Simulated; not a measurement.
## Li$_{2}$S, settings compared

Launch command:

```bash
dft run input.yaml --threads 1 --pin off --max-ram 2560MiB --backend cpu --events-out ev --progress --plain --runs-dir out
```

The input file (plane waves):

```yaml
crystal:
  lattice:
    - [0.0, 2.8791, 2.8791]
    - [2.8791, 0.0, 2.8791]
    - [2.8791, 2.8791, 0.0]
  atoms:
    - { symbol: S, position: [0.0, 0.0, 0.0] }
    - { symbol: Li, position: [0.25, 0.25, 0.25] }
    - { symbol: Li, position: [0.75, 0.75, 0.75] }
  symmetry: { tolerance: 0.0003 }
kpoints:
  mp_grid: { grid: [5, 5, 5], shift: [0, 0, 0] }
magnetization:
  spin_polarized: false
scf:
  occupations: { method: methfessel_paxton, width: 0.0236 }
hamiltonian:
  pseudopotentials: { kind: paw }
  xc: r2scan
basis:
  ecutwfc: 500
output:
  forces: true
  stress: true
  eigenvalues: true
relax:
  max_steps: 40
  cell: {}
```

Origin of the cell: a database entry, scaled a little.

Output of this run (shortened):

```
Pseudopotentials: kind: paw
Pseudopotential: S, paw, valence charge 6, recommended cutoff 500 eV (meta_gga), S.paw
Pseudopotential: Li, paw, valence charge 3, recommended cutoff 500 eV (meta_gga), Li.paw
Functional definition: r2SCAN
  exchange = r2scan_x(k0 = k0, k1 = k1, a1 = a1)
  correlation = r2scan_c
Crystal: 3 atoms, lattice volume = 47.731 Å³
Basis set: ecut = 500 eV, 1243 PW (Γ), exchange–correlation on 120×120×120 points (64 copies of the dense FFT grid, shifted against one another)
Bands: 10, of which v1, the nominal top of the filled ones, is band 6 counted from 1 (5 counted from 0)
Symmetry: 48 space group operations
Space group: Fm-3m (ITA 225), of the structure as read, at distance tolerance 1.1e-3 Å
[… 6 lines left out …]
Initial density: superposition of atomic densities (neutral atoms: chi_scale 0, normalization atom), corrected by the library's trained network
Functional: x = r2scan, c = r2scan; τ floored in thin density (d = 2e-4 eV/Å³)
SCF iter   1: F=—  HF=-1320.544783 eV  Δρ=3.57e-3  dr2=3.11e-3  dr2_τ=6.09e-3
SCF iter   2: F=—  HF=-1320.607275 eV  S|Δr|=    0.00e0  Δρ=1.99e-3  dr2=1.22e-3  dr2_τ=2.92e-5
SCF iter   3: F=—  HF=-1320.607657 eV  S|Δr|=    0.00e0  Δρ=2.70e-4  dr2=5.06e-5  dr2_τ=5.23e-6
SCF iter   4: F=—  HF=-1320.607696 eV  S|Δr|=    0.00e0  Δρ=8.13e-5  dr2=1.93e-6  dr2_τ=1.68e-7
SCF iter   5: F=—  HF=-1320.607699 eV  S|Δr|=    0.00e0  Δρ=3.60e-5  dr2=5.67e-7  dr2_τ=4.19e-8
SCF iter   6: F=-1320.607700 eV  HF=-1320.607700 eV  S|Δr|=    0.00e0  Δρ=1.06e-5  dr2=6.93e-8  dr2_τ=3.29e-9
relax step   1: F+E_penalty+E_count = -1320.607700 eV  Δ(F+E_penalty+E_count) = +0.000e0 eV  max|allowed force component| = 7.710e-18 eV/Å  Δτ_max = 0.0000 Å  P = -1.392 GPa  Ω = 47.731 Å³  ( […]
relax step   2: F+E_penalty+E_count = -1320.614449 eV  Δ(F+E_penalty+E_count) = -6.749e-3 eV  max|allowed force component| = 3.508e-17 eV/Å  Δτ_max = 0.0000 Å  P = -0.454 GPa  Ω = 46.588 Å³ […]
relax step   3: F+E_penalty+E_count = -1320.615220 eV  Δ(F+E_penalty+E_count) = -7.714e-4 eV  max|allowed force component| = 7.556e-17 eV/Å  Δτ_max = 0.0000 Å  P = +0.024 GPa  Ω = 46.054 Å³ […]
relax step   4: F+E_penalty+E_count = -1320.615069 eV  Δ(F+E_penalty+E_count) = +1.511e-4 eV  max|allowed force component| = 4.472e-17 eV/Å  Δτ_max = 0.0000 Å  P = +0.024 GPa  Ω = 46.054 Å³  stress off target by 2.39e-2 GPa […]
SCF 4 converged in 5 iterations: F = -1320.615069 eV  dr2 = 1.04e-12
basis re-selected at this cell: Δ(F+E_penalty+E_count) = +1.511e-4 eV, ΔP = +0.000 GPa vs the last step (what re-selecting the basis moved, of the pressure what is left beyond the Pulay corre […]
SCF converged after 5 iterations
Stability not checked: this state was not tested for a lower state beside it, because cold or Methfessel-Paxton smearing, or corrected tetrahedra, fill the levels in a way that the test cannot read (fill_not_monotonic; […]
Free energy (F): -1320.615069 eV
Harris-Foulkes:  -1320.615069 eV  (|F-HF|=2.27e-12)
Internal energy: -1320.615069 eV  (E = F + TS)
E sigma→0 (E₀):  -1320.615069 eV
Fermi energy:    4.184893 eV
--- Per-component energies (eV) ---
  E_band       = -187.026609
  E_kinetic    = 152.825188
  E_local      = -368.222916  (includes V_loc(G=0)·N_el)
  E_nonlocal   = -38.376260
  E_hartree    = 112.144041
  E_xc         = -114.441216
  E_vxc        = -126.827239  (∫ρ·V_xc dr)
  E_paw        = -653.273564  (= ΣΔE_a)
  E_vpaw       = -37.084335  (= ΣTr[D̂ρ^β])
  E_aug_tail   = -0.000207  (compensation charges beyond the density's cutoff)
  E_vtau       = 6.371070  (kinetic-family band-sum trace: ∫τ·v_τ [+ j·A + Jᵃ·Aᵃ] dr)
  E_ewald      = -411.160369
  E_core_change = -0.109767  (= ΣΔE_core)
  E_smearing   = -0.000000  (= −TS)
  Σ components = -1320.615069   (vs F -1320.615069, Δ=0.00e0)
--- Forces (eV/Å), atoms counted from 1 ---
  atom   1  S     -0.000000     0.000000     0.000000
  atom   2  Li    -0.000000     0.000000     0.000000
  atom   3  Li     0.000000    -0.000000    -0.000000
  max |Σ_I F_I| component: 4.63e-17 eV/Å
--- Stress (GPa, compression-positive) ---
        0.023933      -0.000000      -0.000000
       -0.000000       0.023933      -0.000000
       -0.000000      -0.000000       0.023933
  P = ⅓ Tr σ = 0.0239 GPa (0.239 kbar)
--- Relaxed structure (3 steps of the walk, 3 accepted, 1 SCFs on fresh bases) ---
  F+E_penalty+E_count = -1320.615069 eV   max|allowed force component| = 4.472e-17 eV/Å   (the final SCF, on the basis selected at the relaxed cell)
  cell:  # Å, volume = 46.0543 Å³
    - [0.0, 2.844985, 2.844985]
    - [2.844985, 0.0, 2.844985]
    - [2.844985, 2.844985, 0.0]
  atoms:
    - { symbol: S, position: [0.0, 0.0, 0.0] }
    - { symbol: Li, position: [0.25, 0.25, 0.25] }
    - { symbol: Li, position: [0.750000, 0.750000, 0.750000] }
```

The same input was run again with these changes:

1. `scf.occupations.method` methfessel_paxton → fermi_dirac; `scf.occupations.width` 0.0236 → 0.3; `scf.n_extra_bands` default → 32
2. `magnetization` { spin_polarized: false } → { spin_polarized: true } (starts: small); typed moments: S1 0.2, Li2 0.2, Li3 0.2
3. `scf.occupations` { method: methfessel_paxton, width: 0.0236 } → { method: fixed }; `scf.max_iter` default → 100

```json
{"run": "base", "end": "converged", "SCF iterations": "18", "volume (Å³/atom)": "15.35", "max force component (eV/Å)": "0.000", "moment (μB)": "–", "ΔE(σ→0) (meV/atom)": "0"}
{"run": "1", "end": "converged", "SCF iterations": "18", "volume (Å³/atom)": "15.35", "max force component (eV/Å)": "0.000", "moment (μB)": "–", "ΔE(σ→0) (meV/atom)": "0.16"}
{"run": "2", "end": "converged", "SCF iterations": "38", "volume (Å³/atom)": "15.35", "max force component (eV/Å)": "0.000", "moment (μB)": "0.00", "ΔE(σ→0) (meV/atom)": "0.00"}
{"run": "3", "end": "converged", "SCF iterations": "18", "volume (Å³/atom)": "15.35", "max force component (eV/Å)": "0.000", "moment (μB)": "–", "ΔE(σ→0) (meV/atom)": "0.00"}
```

Energies are compared only where functional, datasets, charge and starting cell are the same.

Caveats of the base run: the relaxation held the start's symmetry, so the end may be a saddle point.

Run 1: wide smearing.
Run 2: a starting moment was lost.

The base run ran for 3 s on 1 thread of Intel(R) Xeon(R) 6975P-C (Granite Rapids), on a shared host, peak memory 0.43 GiB, from the program's own first density.
